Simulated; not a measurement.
## CsI: what symmetry allows forces and stress to be

```yaml
crystal:
  lattice:
    - [-0.07810, 3.88688, 3.88688]
    - [3.80878, 0.00000, 3.80878]
    - [3.80878, 3.80878, 0.00000]
  atoms:
    - { symbol: Cs, position: [0.05544, 0.98152, 0.98152] }
    - { symbol: I, position: [0.44456, 0.51848, 0.51848] }
```

All numbers below come from an electronic-structure code, DFT PBEsol, scalar-relativistic, plane waves, PAW.

Plane waves to 420 eV, a k mesh through Γ of 6×6×6 on the computed 2-atom cell and Gaussian smearing (0.02 eV); no spin polarisation.

This distorted cell has space group R3m, with 6 operations.

Task: Without a calculation: in which directions can each atom feel a force?

Result: A force must be left unchanged by every operation that keeps its atom in place, so it lies in the space that those operations leave fixed. Atoms that the group maps onto each other feel forces of one size.
| atom | site symmetry | operations at the site | equivalent to atom | allowed force (Cartesian) |
| --- | --- | --- | --- | --- |
| Cs1 | 3m | 6 | 1 | along (0.58, -0.58, -0.58) |
| I2 | 3m | 6 | 2 | along (0.58, -0.58, -0.58) |

That leaves 2 independent force components of 6, tied by 1 condition that the forces sum to zero, so 1 remains. A relaxation in this cell that keeps the symmetry moves the atoms in these directions alone.

Task: And the stress tensor?

Result: It must be invariant under the point group, which leaves 2 independent components: xx = yy, xx = zz, yy = zz, xz = xy. Further linear relations between components hold in this frame.

Task: Do the computed values obey this?

Result: Yes. Forces (eV/Å):
```
Cs1  0.248 -0.248 -0.248
I2  -0.248  0.248  0.248
```

Stress (GPa, compression positive, xx yy zz yz xz xy): 0.50 0.50 0.50 -0.22 0.22 0.22. The program imposes the same operations on density, forces and stress, so this confirms the analysis and is no independent test of the calculation.

This rock-salt form isn't the usual stable structure of the compound.

Run time: the PBEsol single point behind this (2 atoms in its input) took 3.6 s of wall time on one thread (processor not recorded). Command: `dft run input.yaml --threads 1 --pin off --max-ram 1331MiB --backend cpu --events-out ev --progress --plain --runs-dir out`. The program was a development build.
